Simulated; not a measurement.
The cell is a 7-atom cell of Na2PtH4 started from a crystallographic database with hydrogen sites as listed; cell and atoms were relaxed with r2SCAN. The symmetry is I4/mmm (No. 139, tetragonal); a = 5.208 Å, c = 6.629 Å in the conventional setting, 12.84 Å³ an atom. Around Na lie 8 H at 2.49 Å; around H lie 1 Pt at 1.64 Å and 4 Na at 2.49 Å; around Pt lie 4 H at 1.64 Å.

```
CELL_PARAMETERS angstrom
-2.60410 2.60410 3.31429
2.60410 -2.60410 3.31429
2.60410 2.60410 -3.31429
ATOMIC_POSITIONS crystal
Na 0.75000 0.25000 0.50000
Na 0.25000 0.75000 0.50000
H 0.22320 0.22320 0.44640
H 0.22320 0.77680 0.00000
H 0.77680 0.77680 0.55360
H 0.77680 0.22320 0.00000
Pt 0.00000 0.00000 0.00000
```

4 runs of the program on this cell differ in the functional (and in the settings that go with it). Levels are in eV from each run's valence top; v1 is the last filled band, c1 the first empty one.

Run A, mean stress +0.5 GPa (compression positive):
```
point     v2     v1    c1    c2
    Γ  -0.46  -0.46  7.94  7.97
    X  -0.77  -0.35  5.04  5.51
    P  -0.76  -0.33  3.85  8.15
    N  -0.41  -0.29  5.83  6.87
    M  -0.78  -0.02  3.21  5.76
    S  -0.80   0.00  3.52  6.26
```

Run B, mean stress +1.6 GPa (compression positive):
```
point     v2     v1    c1    c2
    Γ  -0.58  -0.58  6.60  6.65
    X  -0.52  -0.33  3.88  4.35
    P  -0.56  -0.28  2.76  6.76
    N  -0.53  -0.22  4.66  5.53
    M  -0.53  -0.03  2.16  4.60
    S  -0.55   0.00  2.46  5.08
```

Run C, mean stress +0.6 GPa (compression positive):
```
point     v2     v1    c1    c2
    Γ  -0.46  -0.46  8.68  8.72
    X  -0.79  -0.37  5.76  6.24
    P  -0.77  -0.34  4.56  8.92
    N  -0.41  -0.31  6.56  7.62
    M  -0.80  -0.02  3.92  6.47
    S  -0.82   0.00  4.23  6.98
```

Run D, mean stress 0.0 GPa (compression positive):
```
point     v2     v1    c1    c2
    Γ  -0.63  -0.61  7.04  7.08
    X  -0.54  -0.31  4.17  4.73
    P  -0.58  -0.27  3.06  7.15
    N  -0.57  -0.21  5.03  5.89
    M  -0.54  -0.03  2.55  4.97
    S  -0.57   0.00  2.85  5.47
```

Question: Match the runs to PBE, r2SCAN, HSE06, PBE0.

Answer: A is HSE06, B is PBE, C is PBE0, D is r2SCAN. In order of the gap: PBE 2.16, r2SCAN 2.55, HSE06 3.21, PBE0 3.92 eV. The stress vanishes for r2SCAN, which relaxed the cell.

No spin polarisation and no zero-point or thermal motion.

No spin-orbit coupling is included; it can move band edges with weight on the heavy atoms by tenths of an eV.

The stress of a hybrid is loosely converged in these runs.

The meshes of the hybrids are coarse, so their gaps aren't converged to the digits shown.

Wall time of the runs with 7 atoms in the input: PBE band structure, 3.5 s on 2 threads; PBE relaxation, 6.1 s on 2 threads; r2SCAN single point, 6.7 s on 2 threads; r2SCAN relaxation, 13 s on 2 threads; HSE06 single point, 24 s on one NVIDIA H100 GPU, with 2 threads; PBE0 single point, 38 s on one NVIDIA H100 GPU, with 2 threads. They ran on 2 threads of AMD EPYC 7R13 (Zen 3), plus one NVIDIA H100 GPU for 2 of the runs. Each time covers all that its run computed. The hosts were shared with other jobs. The program was a development build.
